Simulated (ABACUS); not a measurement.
# InTe (Fm-3m) in ABACUS: equation of state, part 2 of 2

ABACUS 3.10.1.

## Step 4: Equation of state, PBEsol, 28.63 Å³/atom (volume scaled by 0.98)

File INPUT:

```
INPUT_PARAMETERS
suffix              InTe
calculation         scf
basis_type          pw
pseudo_dir          ./
symmetry            1
dft_functional      pbesol
ecutwfc             83
pseudo_rcut         7
nspin               1
nbands              19
ks_solver           dav
smearing_method     fd
smearing_sigma      0.00367493
scf_thr             1e-08
scf_nmax            100
mixing_type         broyden
mixing_beta         0.7
cal_force           1
cal_stress          1
kpar                4
```

File STRU:

```
ATOMIC_SPECIES
Te 127.6000 Te.upf
In 114.8180 In.upf

LATTICE_CONSTANT
1.8897261246

LATTICE_VECTORS
0.0000000000 3.0593282362 3.0593282362
3.0593282362 0.0000000000 3.0593282362
3.0593282362 3.0593282362 0.0000000000

ATOMIC_POSITIONS
Direct

Te
0.0
1
0.5000000000 0.5000000000 0.5000000000 1 1 1

In
0.0
1
0.0000000000 0.0000000000 0.0000000000 1 1 1
```

File KPT:

```
K_POINTS
0
Gamma
8 8 8 0 0 0
```

Launch:

```sh
$ OMP_NUM_THREADS=1 mpirun -np 4 abacus > log
```

The run converged. Its results:

```yaml
Free_energy: -4653.0864 eV
Pressure: 1.2 GPa
Band_gap_on_the_k_mesh: none (metal or under the smearing width)
```

## Step 5: Equation of state, PBEsol, 29.22 Å³/atom

INPUT is that of step 4.

STRU: that of step 4 with these lines changed.

```diff
@@ -8,5 +8,5 @@
 LATTICE_VECTORS
-0.0000000000 3.0593282362 3.0593282362
-3.0593282362 0.0000000000 3.0593282362
-3.0593282362 3.0593282362 0.0000000000
+0.0000000000 3.0800000000 3.0800000000
+3.0800000000 0.0000000000 3.0800000000
+3.0800000000 3.0800000000 0.0000000000
```

KPT is that of step 4.

Launch:

```sh
$ OMP_NUM_THREADS=1 mpirun -np 4 abacus > log
```

Results (log left out):

- Free energy: -4653.0918 eV
- Pressure: 0.2 GPa
- Band gap on the k mesh: none (metal or under the smearing width)

## Step 6: Equation of state, PBEsol, 29.80 Å³/atom (volume scaled by 1.02)

INPUT is that of step 5.

STRU: that of step 5 with these lines changed.

```diff
@@ -8,5 +8,5 @@
 LATTICE_VECTORS
-0.0000000000 3.0800000000 3.0800000000
-3.0800000000 0.0000000000 3.0800000000
-3.0800000000 3.0800000000 0.0000000000
+0.0000000000 3.1003979454 3.1003979454
+3.1003979454 0.0000000000 3.1003979454
+3.1003979454 3.1003979454 0.0000000000
```

KPT is that of step 5.

Potentials or basis: PseudoDojo NC SR 0.4.1 PBEsol standard, plane waves.

Launch:

```sh
$ OMP_NUM_THREADS=1 mpirun -np 4 abacus > log
```

Results (log left out):

- Free energy: -4653.0900 eV
- Pressure: -0.7 GPa
- Band gap on the k mesh: none (metal or under the smearing width)

## Step 7: Equation of state, PBEsol, 30.39 Å³/atom (volume scaled by 1.04)

INPUT is that of step 6.

STRU: that of step 6 with these lines changed.

```diff
@@ -8,5 +8,5 @@
 LATTICE_VECTORS
-0.0000000000 3.1003979454 3.1003979454
-3.1003979454 0.0000000000 3.1003979454
-3.1003979454 3.1003979454 0.0000000000
+0.0000000000 3.1205309638 3.1205309638
+3.1205309638 0.0000000000 3.1205309638
+3.1205309638 3.1205309638 0.0000000000
```

KPT is that of step 6.

Potentials or basis: PseudoDojo NC SR 0.4.1 PBEsol standard, plane waves.

Launch:

```sh
$ OMP_NUM_THREADS=1 mpirun -np 4 abacus > log
```

running log:

```text
ABACUS v3.10.1

               Atomic-orbital Based Ab-initio Computation at UStc

 ------------------------------------------------------------------------------------

 READING GENERAL INFORMATION
                           global_out_dir = OUT.InTe/
                           global_in_card = INPUT
                               pseudo_dir = ./
                              orbital_dir =
                                    DSIZE = 4
                                    GSIZE = 1

 READING UNITCELL INFORMATION
                                    ntype = 2
                  lattice constant (Bohr) = 1.88973
              lattice constant (Angstrom) = 1

 READING ATOM TYPE 1
                               atom label = Te
                      L=0, number of zeta = 1
                      L=1, number of zeta = 1
                      L=2, number of zeta = 1
             number of atom for this type = 1

 READING ATOM TYPE 2
                               atom label = In
                      L=0, number of zeta = 1
                      L=1, number of zeta = 1
                      L=2, number of zeta = 1
             number of atom for this type = 1

                        TOTAL ATOM NUMBER = 2
DIRECT COORDINATES
[... 309 lines left out ...]
 E_KohnSham     -341.9950809586      -4653.0817890085
 E_KS(sigma->0) -341.9946773050      -4653.0762970195
 E_Harris       -341.9952729312      -4653.0844009299
 E_band         -21.0891815363       -286.9330350497
 E_one_elec     -131.8311713692      -1793.6551046358
 E_Hartree      81.8961282566        1114.2539884284
 E_xc           -88.4034664759       -1202.7908670239
 E_Ewald        -203.6557640629      -2770.8788217991
 E_entropy(-TS) -0.0008073072        -0.0109839780
 E_descf        0.0000000000         0.0000000000
 E_exx          0.0000000000         0.0000000000
 E_Fermi        0.6974157338         9.4888278542
----------------------------------------------------------

 charge density convergence is achieved
 final etot is -4653.081789 eV
 EFERMI = 9.4888278542 eV

 STATE ENERGY(eV) AND OCCUPATIONS    NSPIN == 1
 1/8 kpoint (Cartesian) = 0.0000 0.0000 0.0000 (5209 pws)
       1       -27.4734     0.00390625
       2       -27.4734     0.00390625
       3       -27.4717     0.00390625
       4       -27.4717     0.00390625
       5       -27.4717     0.00390625
       6       -5.16356     0.00390625
[... 104 lines left out ...]
       6       -5.17708      0.0234375
[... 11 lines left out ...]
      18        14.4401    2.30984e-45
      19        14.4401    2.30984e-45

[... levels at 2 further k points ...]

------------------------------------------------------------------------------------------
 TOTAL-FORCE (eV/Angstrom)
------------------------------------------------------------------------------------------
                       Te1         0.0000000000         0.0000000000         0.0000000000
                       In1         0.0000000000         0.0000000000         0.0000000000
------------------------------------------------------------------------------------------

----------------------------------------------------------------
 TOTAL-STRESS (KBAR)
----------------------------------------------------------------
       -15.4490665960         0.0000000000         0.0000000000
         0.0000000000       -15.4490665960        -0.0000000000
         0.0000000000        -0.0000000000       -15.4490665960
----------------------------------------------------------------
 TOTAL-PRESSURE: -15.449067 KBAR

 --------------------------------------------
 !FINAL_ETOT_IS -4653.0817890084599640 eV
 --------------------------------------------
```

Results:

* Free energy: -4653.0818 eV
* Pressure: -1.5 GPa
* Band gap on the k mesh: none (metal or under the smearing width)

## Step 8: Equation of state, PBEsol, 30.97 Å³/atom (volume scaled by 1.06)

INPUT is that of step 7.

STRU: that of step 7 with these lines changed.

```diff
@@ -8,5 +8,5 @@
 LATTICE_VECTORS
-0.0000000000 3.1205309638 3.1205309638
-3.1205309638 0.0000000000 3.1205309638
-3.1205309638 3.1205309638 0.0000000000
+0.0000000000 3.1404074931 3.1404074931
+3.1404074931 0.0000000000 3.1404074931
+3.1404074931 3.1404074931 0.0000000000
```

KPT is that of step 7.

Launch:

```sh
$ OMP_NUM_THREADS=1 mpirun -np 4 abacus > log
```

Results (log left out):

| Item | Value |
| --- | --- |
| Free energy | -4653.0680 eV |
| Pressure | -2.3 GPa |
| Band gap on the k mesh | none (metal or under the smearing width) |

## Step 9: Equation of state, PBEsol

Potentials or basis: PseudoDojo NC SR 0.4.1 PBEsol standard, plane waves.

This step only gathers the single runs of the series.

Results:

* Equilibrium volume: 29.35 Å³/atom
* Bulk modulus: 48 GPa
* Pressure derivative of the bulk modulus: 5.0

Energy against volume, from the lowest point:
| volume (Å³/atom) | energy (meV/atom) |
| --- | --- |
| 27.465 | 20.67 |
| 28.049 | 9.38 |
| 28.634 | 2.67 |
| 29.218 | 0.00 |
| 29.802 | 0.90 |
| 30.387 | 4.98 |
| 30.971 | 11.90 |

The run has no spin-orbit coupling, so splittings on Te are missing. Zero-point motion and thermal expansion aren't in these numbers.
